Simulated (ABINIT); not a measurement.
Runs of ABINIT 10.8.3 (patched build) on TiMo. It takes space group Cmmm (No. 65, orthorhombic). The conventional cell has a = 3.187 Å, b = 4.721 Å, c = 4.251 Å, α = 90.00°, β = 90.00°, γ = 90.00°. Around Mo (site symmetry mmm) lie 4 Ti at 2.66 Å and 4 Mo at 2.85 Å. Ti (site symmetry mmm) has 4 Mo at 2.66 Å and 4 Ti at 2.85 Å as nearest neighbours. The cell comes from a database or a generator and needn't be the stable form of this composition.

| task | level | potentials or basis | cell | cell freedom (optcell) | cutoff smearing ecutsm (Ha) | optimiser (ionmov) | force stop (Ha/bohr) | gap on the mesh (eV) | pressure (GPa) | relaxed volume (Å³/atom) |
| --- | --- | --- | --- | --- | --- | --- | --- | --- | --- | --- |
| relaxation of cell and atoms | PBEsol | JTH PAW PBE v2.0 | relaxed | 2 | 0.5 | 2 | 0.0002 | none | 0.0 | (a) |
| relaxation of cell and atoms | LDA | JTH PAW LDA v2.0 | relaxed | 2 | 0.5 | 2 | 0.0002 | none | 0.0 | 15.01 |
| single point | PBE | JTH PAW PBE v2.0 | as given | - | - | - | - | none | 0.0 | - |
| single point | PBE | JTH PAW PBE v2.0 | atoms moved at random, drawn with an rms of 0.05 Å | - | - | - | - | none | 0.1 | - |

Alike in all rows: no spin polarisation; k mesh 10 × 10 × 6; cutoff (eV) 408; smearing fermi-dirac 0.05 eV.

Q: Estimate the missing entries.

A: (a) 15.44.

Caveats: the PAW data sets were made with another functional, which shifts forces and pressure a little (some runs).

A k mesh can miss the band edges, and the runs leave out spin-orbit coupling on Mo.

A gap of «none» marks a metal or a gap under the smearing width.

Wall times with 2 atoms in the input: PBE single point (2 runs), 92 s to 3.6 min each; PBEsol cell relaxation, 8.9 min; LDA cell relaxation, 12 min. They ran on one thread of Intel Xeon at 2.5 GHz (Skylake/Cascade Lake). Launch command: `abinit run.abi > log 2>&1`. Each time covers all that its run computed. The hosts were shared with other jobs.
